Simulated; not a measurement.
LaBi:

```
Bi La
1.0
     0.00000    3.28250    3.28250
     3.28250    0.00000    3.28250
     3.28250    3.28250    0.00000
Bi La
1 1
Direct
  0.50000 0.50000 0.50000
  0.00000 0.00000 0.00000
```

| Item | Value |
| --- | --- |
| Program | unnamed code |
| Task | relaxation of cell and atoms |
| Functional | BLYP |
| Dispersion | D4 |
| Potentials or basis | all-electron LAPW, scalar-relativistic |
| Basis error allowed | 0.001 eV/atom |
| k mesh | 7 × 7 × 7 |
| Occupations | fermi-dirac, width 0.05 eV |
| Spin | no spin polarisation |

At the start: volume 35.37 Å³/atom.

**Question.** Where does the relaxation end?

**Answer.** Over 5 steps the energy falls by 8.4 meV/atom and the volume is 36.73 Å³/atom (+3.9 %); space group Fm-3m (No. 225, to 0.05 Å).

The path:
| step | energy change (eV) | largest force (eV/Å) | volume (Å³) |
| --- | --- | --- | --- |
| 1 | 0.0000 | 0.0000 | 70.74 |
| 2 | -0.0109 | 0.0000 | 75.18 |
| 3 | -0.0167 | 0.0000 | 73.58 |
| 4 | -0.0168 | 0.0000 | 73.47 |
| 5 | -0.0168 | 0.0000 | 73.47 |

Final structure:
```
Bi La
1.0
     0.00000    3.32424    3.32424
     3.32424    0.00000    3.32424
     3.32424    3.32424    0.00000
Bi La
1 1
Direct
  0.50000 0.50000 0.50000
  0.00000 0.00000 0.00000
```

The BLYP+D4 cell relaxation behind this (2 atoms in its input) took 18 s (wall time) on 2 threads of Arm Neoverse V1, with a peak memory of 0.31 GiB. The command was `dft run input.yaml --threads 2 --pin off --max-ram 6144MiB --backend cpu --events-out ev --progress --plain --runs-dir out`. The host was shared with other jobs. The program was a development build.
